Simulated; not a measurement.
# GaN (P6_3mc): a series of runs

One crystal, GaN, is run at these levels: BPBE, PBE; tasks: band structure, single point, equation of state.

Program: an electronic-structure code. These are calculated values, not measurements. Logs are shortened: lines on timing, memory, paths and dates and some standing lists are left out, and cuts for length are marked.

**The experiment to reproduce.**

From “Studying electronic properties in GaN without electrical contacts using γ-γ vs e−-γ Perturbed Angular Correlations”, 2019, pmc:6823545, for a bulk crystal of GaN: band gap 3.503 ± 0.005 eV (direct).

The results are compared with them further down.

### 1 Starting point

The structure is hexagonal, space group P6_3mc (No. 186). Conventional cell: a = 3.180 Å, b = 3.180 Å, c = 5.166 Å, α = 90.00°, β = 90.00°, γ = 120.00°. Ga (site symmetry 3m) has 4 N at 1.94 to 1.95 Å as nearest neighbours. N (site symmetry 3m) has 4 Ga at 1.94 to 1.95 Å as nearest neighbours.

### 2 Band structure, BPBE

Input file input.yaml:

```yaml
crystal:
  lattice:
    - [3.18, 0.0, 0.0]
    - [-1.59, 2.753960784, 0.0]
    - [0.0, 0.0, 5.166]
  atoms:
    - { symbol: Ga, position: [0.6666666667, 0.3333333333, 0.5] }
    - { symbol: Ga, position: [0.3333333333, 0.6666666667, 0.0] }
    - { symbol: "N", position: [0.6666666667, 0.3333333333, 0.875] }
    - { symbol: "N", position: [0.3333333333, 0.6666666667, 0.375] }
hamiltonian:
  xc: { exchange: b88, correlation: pbe }
  pseudopotentials: { kind: paw }
kpoints:
  mp_grid: { grid: [10, 10, 5] }
  band_path:
    path:
      - [[0.0, 0.0, 0.0], [0.5, 0.0, 0.0], [0.3333333333, 0.3333333333, 0.0], [0.0, 0.0, 0.0], [0.0, 0.0, 0.5], [0.5, 0.0, 0.5], [0.3333333333, 0.3333333333, 0.5], [0.0, 0.0, 0.5]]
      - [[0.5, 0.0, 0.5], [0.5, 0.0, 0.0]]
      - [[0.3333333333, 0.3333333333, 0.0], [0.3333333333, 0.3333333333, 0.5]]
    npoints: 14
scf:
  occupations: { method: fermi_dirac, width: 0.05 }
  n_extra_bands: 10
output:
  forces: true
  stress: true
  eigenvalues: true
  fatbands: true
```

Potentials or basis: built-in PAW.

On the command line:

```
> dft run input.yaml --threads 2 --pin off --max-ram 5120MiB --backend cpu --events-out ev --progress --plain --runs-dir out
```

What it wrote:

```text
Warning: RAYON_NUM_THREADS=2 ignored (pool sized by the plan → 2); use --threads N
scf.n_extra_bands = 10 over 18 filled bands (N_el = 36.0): the run solves 28 bands
Engine: dft, aarch64-unknown-linux-gnu
Pseudopotentials: kind: paw
Pseudopotential: Ga, paw, valence charge 13, recommended cutoff 420 eV (normal), Ga.paw
Pseudopotential: N, paw, valence charge 5, recommended cutoff 420 eV (normal), N.paw
Functional definition: unnamed
  exchange = b88_x
  correlation = pbe_c
Crystal: 4 atoms, lattice volume = 45.242 Å³
Basis set: ecut = 420 eV, 881 PW (Γ), exchange–correlation on 48×48×72 points (8 copies of the dense FFT grid, shifted against one another)
Bands: 28, of which v1, the nominal top of the filled ones, is band 18 counted from 1 (17 counted from 0)
Symmetry: 12 space group operations
Space group: P63mc (ITA 186), of the structure as read, at distance tolerance 3.6e-5 Å
k-points: 42 of 500 (time reversal used)
Non-local potential: Ga, projectors of the file, l = 0: 2, l = 1: 2, l = 2: 3, l = 3: 1
Non-local potential: N, projectors of the file, l = 0: 2, l = 1: 2, l = 2: 1
PAW form: soft (Blöchl's): semilocal exchange-correlation on the pseudo side does not see the compensation charge
PAW frozen core: Ga, regenerated for the run's functional, and the local potential with it (the file was generated under x = pbe(κ = 0.804, μ = 0.2195149727645171), c = pbe(β = 0.06672455060314922))
PAW frozen core: N, regenerated for the run's functional, and the local potential with it (the file was generated under x = pbe(κ = 0.804, μ = 0.2195149727645171), c = pbe(β = 0.06672455060314922))
PAW one-centre angular grid: Ga, 590 points (default); XC on 64 Gauss nodes
PAW one-centre angular grid: N, 110 points (default); XC on 64 Gauss nodes
Initial density: superposition of atomic densities (neutral atoms: chi_scale 0, normalization atom), corrected by the library's trained network
Initial wavefunctions: pseudopotential atomic-orbital guess
Functional: x = b88, c = pbe(β = 0.06672455060314922)
SCF iter   1: F=—  HF=-8357.026805 eV  |F-HF|=—  |Δ(HF+E_count)|=         —  Δρ=1.44e-3  dr2=4.22e-4  ethr=1.77e-3  ⟨swp⟩=5.1  Hψ=4775  notcnv=0  defer=12
preconditioner: auto → Resta (q_TF=auto, 2.626 Å⁻¹)  ε∞=3.7  [insulator: Δε(μ)=1.955 eV  Ē_g=20.158 eV  σ=0.050 eV  W_gap=1.00  n_scr=22 (ndim 8)  ℏωp=33.1 eV  f_vac=0.008  D(μ)=0.00/eV (n_scr^D=0)  ε∞_Penn≈3.7]
SCF iter   2: F=—  HF=-8357.027006 eV  |F-HF|=—  |Δ(HF+E_count)|=   2.01e-4  Δρ=5.66e-4  dr2=4.65e-5  ethr=1.17e-6  ⟨swp⟩=2.0  Hψ=2268  notcnv=0  defer=51
SCF iter   3: F=—  HF=-8357.027057 eV  |F-HF|=—  |Δ(HF+E_count)|=   5.09e-5  Δρ=3.33e-4  dr2=1.90e-5  ethr=1.29e-7  ⟨swp⟩=2.0  Hψ=1699  notcnv=0  defer=51
SCF iter   4: F=—  HF=-8357.027112 eV  |F-HF|=—  |Δ(HF+E_count)|=   5.45e-5  Δρ=4.82e-5  dr2=6.87e-7  ethr=5.27e-8  ⟨swp⟩=2.0  Hψ=1627  notcnv=0  defer=51
iter 5 did not close the SCF: its close was put off for the readings that it lacked (scf_convergence_deferred on its scf_iter line)
SCF iter   5: F=-8357.027113 eV  HF=-8357.027113 eV  |F-HF|=6.79e-8  |Δ(HF+E_count)|=   1.66e-6  Δρ=9.64e-6  dr2=3.94e-8  ethr=1.91e-9  ⟨swp⟩=2.2  Hψ=1746  notcnv=0  defer=51
SCF iter   6: F=-8357.027114 eV  HF=-8357.027114 eV  |F-HF|=1.35e-9  |Δ(HF+E_count)|=   7.77e-8  Δρ=1.71e-6  dr2=1.45e-9  ethr=1.10e-10  ⟨swp⟩=5.1  Hψ=4937  notcnv=0
SCF 1 converged in 6 iterations: F = -8357.027114 eV  dr2 = 1.45e-9
NSCF: frozen V_eff on 129 k-points
SCF converged after 6 iterations
Free energy (F): -8357.027114 eV
Harris-Foulkes:  -8357.027114 eV  (|F-HF|=1.35e-9)
Internal energy: -8357.027114 eV  (E = F + TS)
E sigma→0 (E₀):  -8357.027114 eV
Fermi energy:    10.812011 eV
--- Per-component energies (eV) ---
  E_band       = -7.934487
  E_kinetic    = 495.436115
  E_local      = -3889.968503  (includes V_loc(G=0)·N_el)
  E_nonlocal   = 949.204799
  E_hartree    = 1792.103666
  E_xc         = -258.906996
  E_vxc        = -269.584430  (∫ρ·V_xc dr)
  E_paw        = -4260.891655  (= ΣΔE_a)
  E_vpaw       = -877.230073  (= ΣTr[D̂ρ^β])
  E_aug_tail   = 0.000051  (compensation charges beyond the density's cutoff)
  E_ewald      = -3183.826728
  E_core_change = -0.177862  (= ΣΔE_core)
  E_smearing   = -0.000000  (= −TS)
  E_closure    = -0.000000  (closes the sum)
  Σ components = -8357.027114   (vs F -8357.027114, Δ=0.00e0)
--- Forces (eV/Å), atoms counted from 1 ---
  atom   1  Ga    -0.00000000    -0.00000000    -0.13590710
  atom   2  Ga     0.00000000     0.00000000    -0.13590710
  atom   3  N     -0.00000000    -0.00000000     0.13589414
  atom   4  N      0.00000000     0.00000000     0.13589414
  max |Σ_I F_I| component: 2.59e-5 eV/Å
--- Stress (GPa, compression-positive) ---
        6.160511       0.000000      -0.000000
        0.000000       6.160511       0.000000
       -0.000000       0.000000       8.324229
  P = ⅓ Tr σ = 6.8818 GPa (68.818 kbar)
--- Band table (eV; the first three rows and the last of 42) ---
  k-point 0: bands = ["-6.2678", "-5.3453", "-3.7397", "-3.7184", "-3.7184", "-3.6547", "-3.6547", "-3.4637", "-3.4637", "-3.3624", "-3.3624", "-2.0900", "2.6577", "8.7374", "8.7374", "9.7387", "9.7980", "9.7980", "11.7532", "14.0934", "19.0482", "19.7235", "19.7235", "20.6465", "21.5631", "21.5631", "24.4086", "25.4504"]
  k-point 1: bands = ["-6.1511", "-5.3904", "-3.7161", "-3.7161", "-3.7059", "-3.6643", "-3.6643", "-3.4504", "-3.4504", "-3.3688", "-3.3688", "-2.4854", "3.3781", "8.6679", "8.8342", "8.8342", "9.6923", "9.6923", "12.6342", "14.1680", "18.7817", "19.7685", "19.7723", "19.7723", "21.2068", "21.2068", "24.8017", "25.9866"]
  k-point 2: bands = ["-5.8592", "-5.5583", "-3.7060", "-3.7060", "-3.6860", "-3.6860", "-3.5502", "-3.4198", "-3.4198", "-3.3889", "-3.3889", "-3.1400", "4.9911", "6.8703", "9.0913", "9.0913", "9.4193", "9.4193", "13.7460", "14.2229", "18.3474", "18.6012", "20.0133", "20.0133", "20.5357", "20.5357", "25.6231", "26.7229"]
  k-point 41: bands = ["-5.1988", "-5.1819", "-3.6261", "-3.6045", "-3.5908", "-3.5398", "-3.4531", "-3.4504", "-3.4140", "-3.4048", "-1.7732", "-1.6504", "3.5875", "3.7174", "5.3865", "6.1303", "7.9859", "8.2826", "16.1174", "16.1498", "17.1441", "17.6541", "18.7887", "18.9800", "22.8650", "23.5644", "24.1960", "24.9376"]
```

Run time: 6.8 s. Hardware: 2 threads of Arm Neoverse V2, shared host; peak memory 0.35 GiB.

What came out:

* Free energy: -8357.0271 eV
* Pressure: 6.9 GPa
* Largest force: 0.136 eV/Å
* Band gap on the k mesh: 1.96 eV, direct
* Band gap along the path: 1.96 eV, direct

Forces in eV/Å, atoms in the order of the input:
```
Ga   0.000  0.000 -0.136
Ga   0.000  0.000 -0.136
N    0.000  0.000  0.136
N    0.000  0.000  0.136
```

Levels at the corners of the path, in eV from the valence-band top:
| point | band 15 | band 16 | band 17 | band 18 | band 19 | band 20 | band 21 | band 22 |
| --- | --- | --- | --- | --- | --- | --- | --- | --- |
| Γ | -1.06 | -0.06 | 0.00 | 0.00 | 1.96 | 4.30 | 9.25 | 9.93 |
| M | -4.27 | -2.78 | -2.26 | -0.99 | 5.08 | 5.60 | 6.07 | 8.66 |
| K | -5.33 | -3.04 | -3.04 | -2.71 | 5.13 | 7.87 | 7.87 | 8.43 |
| Γ | -1.06 | -0.06 | 0.00 | 0.00 | 1.96 | 4.30 | 9.25 | 9.93 |
| A | -0.54 | -0.54 | -0.54 | -0.54 | 4.28 | 4.28 | 8.54 | 8.54 |
| L | -1.96 | -1.96 | -1.92 | -1.92 | 4.43 | 4.43 | 7.84 | 7.84 |
| H | -4.22 | -4.22 | -1.51 | -1.51 | 6.49 | 6.49 | 7.33 | 7.33 |
| A | -0.54 | -0.54 | -0.54 | -0.54 | 4.28 | 4.28 | 8.54 | 8.54 |
| L | -1.96 | -1.96 | -1.92 | -1.92 | 4.43 | 4.43 | 7.84 | 7.84 |
| M | -4.27 | -2.78 | -2.26 | -0.99 | 5.08 | 5.60 | 6.07 | 8.66 |
| K | -5.33 | -3.04 | -3.04 | -2.71 | 5.13 | 7.87 | 7.87 | 8.43 |
| H | -4.22 | -4.22 | -1.51 | -1.51 | 6.49 | 6.49 | 7.33 | 7.33 |

Caveat: the pressure holds a Pulay correction of +0.5 GPa for the finite cutoff; the PAW data sets come from PBE, with cores solved anew for the run's functional, which leaves a small shift of forces and pressure.

[end of part 1 of 2]
